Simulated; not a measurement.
A plane-wave DFT run (scalar-relativistic PAW potentials unless the input names others): input and command.

```yaml
crystal:
  lattice:
    - [4.6691796677, 0.0, 0.0]
    - [0.0, 4.6691796677, 0.0]
    - [0.0, 0.0, 4.6691796677]
  atoms:
    - { symbol: Br, position: [0.5, 0.0, 0.0], spin: 1.0 }
    - { symbol: Br, position: [0.0, 0.5, 0.0], spin: 1.0 }
    - { symbol: Br, position: [0.0, 0.0, 0.5], spin: 1.0 }
basis:
  ecutwfc: 420
kpoints:
  mp_grid: { grid: [10, 10, 10] }
hamiltonian:
  xc: pbe
scf:
  occupations: { method: gaussian, width: 0.1 }
  conv_thr: 60
  max_iter: 60
output:
  forces: true
  eigenvalues: true
  stress: true
magnetization:
  spin_polarized: true
```

```bash
dft run input.yaml --threads 1 --pin off --max-ram 2560MiB --backend cpu --events-out ev --progress --plain --runs-dir out
```

Question: What will the program do with this input?

Answer: The program refuses it, because of a keyword of another program (scf.conv_thr: not typed → 60). Without that key it is accepted.

Abridged log:
```
Error: YAML parse error: error: line 18 column 3: unknown field `conv_thr`, expected one of max_iter, algorithm, n_extra_bands, self_checks, convergence, lower_state_search, omitted_lower_state_checks, lower_solution_reach, mixing, occupations, eigensolver, initial_density, exx
  --> <input>:18:3
   |
16 | scf:
17 |   occupations: { method: gaussian, width: 0.1 }
18 |   conv_thr: 60
   |   ^ unknown field `conv_thr`, expected one of max_iter, algorithm, n_extra_bands, self_checks, convergence, lower_state_search, omitted_lower_state_checks, lower_solution_reach, mixing, occupations, eigensolver, initial_density, exx
19 |   max_iter: 60
20 | output:
   |
```